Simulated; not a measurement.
Runs of the program on LaP. The structure is cubic, space group Fm-3m (No. 225). Conventional cell: a = 6.025 Å, b = 6.025 Å, c = 6.025 Å, α = 90.00°, β = 90.00°, γ = 90.00°. La (site symmetry m-3m) has 6 P at 3.01 Å as nearest neighbours. P (site symmetry m-3m) has 6 La at 3.01 Å as nearest neighbours.

```csv
task,level,potentials or basis,U,cell,k mesh,cutoff (eV),basis error allowed,gap on the mesh (eV),pressure (GPa),V0 of scaled cells (Å³/atom),B0 (GPa)
single point,PBEsol,all-electron PAW datasets made for the crystal,-,as given,6 × 6 × 6,260,-,none,(a),-,-
single point,HSE06,all-electron PAW datasets made for the crystal,-,as given,6 × 6 × 6,290,-,0.08,-,-,-
relaxation of cell and atoms,LDA,"all-electron LAPW, scalar-relativistic",-,relaxed,8 × 8 × 8,-,0.001 eV/atom,-,0.0,-,-
density of states,PBEsol+U,"all-electron LAPW, scalar-relativistic",La f U = 8 eV,as given,8 × 8 × 8,152,0.001 eV/atom,none,-0.8,-,-
density of states,PBEsol+U,"all-electron LAPW, scalar-relativistic",La f U = 4 eV,as given,8 × 8 × 8,152,0.001 eV/atom,none,(b),-,-
band structure,r2SCAN,"all-electron LAPW, scalar-relativistic",-,as given,8 × 8 × 8,152,0.001 eV/atom,0.05,1.9,-,-
equation of state,LDA,"all-electron LAPW, scalar-relativistic",-,as given,8 × 8 × 8,-,0.001 eV/atom,-,-,26.19,(c)
equation of state,r2SCAN,"all-electron LAPW, scalar-relativistic",-,as given,8 × 8 × 8,-,0.001 eV/atom,-,-,27.99,76
```

Alike in all rows: no spin polarisation; smearing fermi-dirac 0.05 eV.

Q: Estimate the missing entries.

A: (a) -1.6; (b) -1.3; (c) 81.

Caveats: spin-orbit coupling is left out, which moves the levels of the heavy elements (some runs); U is the effective U less J, on atomic orbitals that reach past the spheres (some runs); U without spin polarisation on a metal has little footing (some runs); the U is typed as a test and isn't derived for this compound (some runs); the k mesh is thin for a metal, which can move the energy by tens of meV per atom (some runs); the program warned that the printed levels may be off, so bands, gaps and densities of states are rough (some runs).

A k mesh can miss the band edges, and the runs leave out spin-orbit coupling on La.

A gap of «none» marks a metal or a gap under the smearing width.

Not every run made on this cell is shown here.

Time and hardware: 8 timed runs behind this (inputs of 2 atoms) took 2 s to 2 min of wall time each (median 7.1 s), on 2 threads of various AMD EPYC and Arm Neoverse processors. For example: PBEsol single point, 2 s; r2SCAN band structure, 6.4 s; LDA cell relaxation, 7.7 s; LDA equation of state, 18 s; r2SCAN equation of state, 25 s; HSE06 single point, 2 min. Launch command of the longest: `dft run input.yaml --threads 2 --pin off --max-ram 8192MiB --backend cpu --events-out ev --progress --plain --runs-dir out`. The times give a sense of scale, and aren't a controlled comparison. The hosts were shared, and the program was a development build.
